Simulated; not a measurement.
Crystal: Ta2Ni.

```
Ta Ni
1.0
    -3.10800    3.10800    2.43600
     3.10800   -3.10800    2.43600
     3.10800    3.10800   -2.43600
Ta Ni
4 2
Direct
  0.34200 0.15800 0.50000
  0.84200 0.34200 0.18400
  0.65800 0.84200 0.50000
  0.15800 0.65800 0.81600
  0.25000 0.25000 0.00000
  0.75000 0.75000 0.00000
```

| Property | Result |
| --- | --- |
| Program | unnamed code |
| Task | single point |
| Functional | PBE |
| Potentials or basis | built-in PAW |
| Cutoff | 420 eV (not typed: the program's choice for these potentials) |
| k mesh | 7 × 7 × 7 |
| Occupations | fermi-dirac, width 0.05 eV |
| Spin | collinear spin, ferromagnetic start |
| Starting moments | [0.0, 0.0, 0.0, 0.0, 1.0, 1.0] μB |

On this cell: pressure 0.7 GPa; largest force 0.140 eV/Å; net moment 0.00 μB per cell; band gap on the k mesh none (metal or under the smearing width).

The same run follows on a disturbed copy (atoms moved at random, drawn with an rms of 0.05 Å):

```
Ta Ni
1.0
    -3.10800    3.10800    2.43600
     3.10800   -3.10800    2.43600
     3.10800    3.10800   -2.43600
Ta Ni
4 2
Direct
  0.34159 0.15902 0.50058
  0.84650 0.32886 0.18197
  0.66972 0.85362 0.50435
  0.16765 0.67373 0.81972
  0.25012 0.24378 0.99814
  0.74742 0.75228 0.99947
```

Q: What changes?

A: The energy (extrapolated to zero smearing) moves by +11.8 meV/atom; pressure 1.2 GPa; largest force 0.823 eV/Å; net moment 0.00 μB per cell; band gap on the k mesh none (metal or under the smearing width).

Forces on the atoms (eV/Å):
```
Ta  -0.106 -0.033  0.229
Ta   0.540 -0.356  0.509
Ta  -0.152 -0.097 -0.409
Ta  -0.254  0.030 -0.632
Ni   0.357  0.046  0.570
Ni  -0.385  0.411 -0.266
```

Stress tensor (GPa, compression positive):
```
 1.92 -0.25  0.14
-0.25  1.12  0.61
 0.14  0.61  0.58
```

Caveats: the starting moments weren't kept.

Of two timed runs behind this (PBE single point; inputs of 6 atoms), the shorter needed 18 s of wall time and the longer 2.6 min, on 2 threads of Arm Neoverse V2. Launch command: `dft run input.yaml --threads 2 --pin off --max-ram 5120MiB --backend cpu --events-out ev --progress --plain --runs-dir out`. The hosts were shared with other jobs. The program was a development build.
